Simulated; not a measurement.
# Ge3N4 under strain: Electric field gradients

The cell is a COD entry, relaxed with PBE at fixed cell and then changed (z compressed by 2 %, ions relaxed).

```
Ge N
1.0
    -3.43260    3.43260    3.36395
     3.43260   -3.43260    3.36395
     3.43260    3.43260   -3.36395
Ge N
6 8
Direct
  0.25000 0.12348 0.87348
  0.87652 0.25000 0.12652
  0.75000 0.37652 0.62652
  0.62348 0.75000 0.37348
  0.12500 0.87500 0.25000
  0.37500 0.62500 0.75000
  0.54870 0.54795 0.54950
  0.45205 0.50155 0.00074
  0.49845 0.99920 0.95050
  0.00080 0.45130 0.49926
  0.95130 0.50080 0.99926
  0.04795 0.04870 0.04950
  0.00155 0.95205 0.50074
  0.49920 0.99845 0.45050
```

Sites (sets of like atoms) are named by element and the number of their first atom in this list.

All values are calculated (DFT, PBE, plane waves and PAW, scalar-relativistic, 420 eV cutoff, Γ-centred 6×6×6 k-points, Fermi–Dirac smearing 0.02 eV), not measured.

C_Q = eQV_zz/h, which is 24.18 MHz for Q = 1 b and V_zz = 10²¹ V/m²; η = (V_xx − V_yy)/V_zz.

⁷³Ge: I = 9/2, Q = -196.0 mb; N-14: I = 1, Q = 20.44 mb. Q values from Pyykkö, Mol. Phys. 116, 1328 (2018).

| site | atoms (order as listed) | first shell | V_zz (10²¹ V/m²) | η | C_Q (MHz) |
| --- | --- | --- | --- | --- | --- |
| Ge1 | 1, 2, 3, 4 | 4 N at 1.85 Å | 0.34 | 0.27 | -1.60 |
| Ge5 | 5, 6 | 4 N at 1.85 Å | 1.50 | 0.00 | -7.10 |
| N | 7, 8, 9, 10, 11, 12, … | 3 Ge at 1.85 Å | -8.49 | 0.04 | -4.19 |

An axis of threefold or higher order runs through Ge5, so V_zz lies along it and η is zero. At N V_zz stands upright on the plane through its three neighbours (within 1°).

The relaxation (4 steps) took 33 s of wall time (2.2 min of CPU time) and 0.82 GiB at its peak, on 4 threads of Arm Neoverse V1 (aarch64; 8 cores open to the job, memory cap 8.0 GiB, no GPU), a shared host with a load of 0.6 a core.
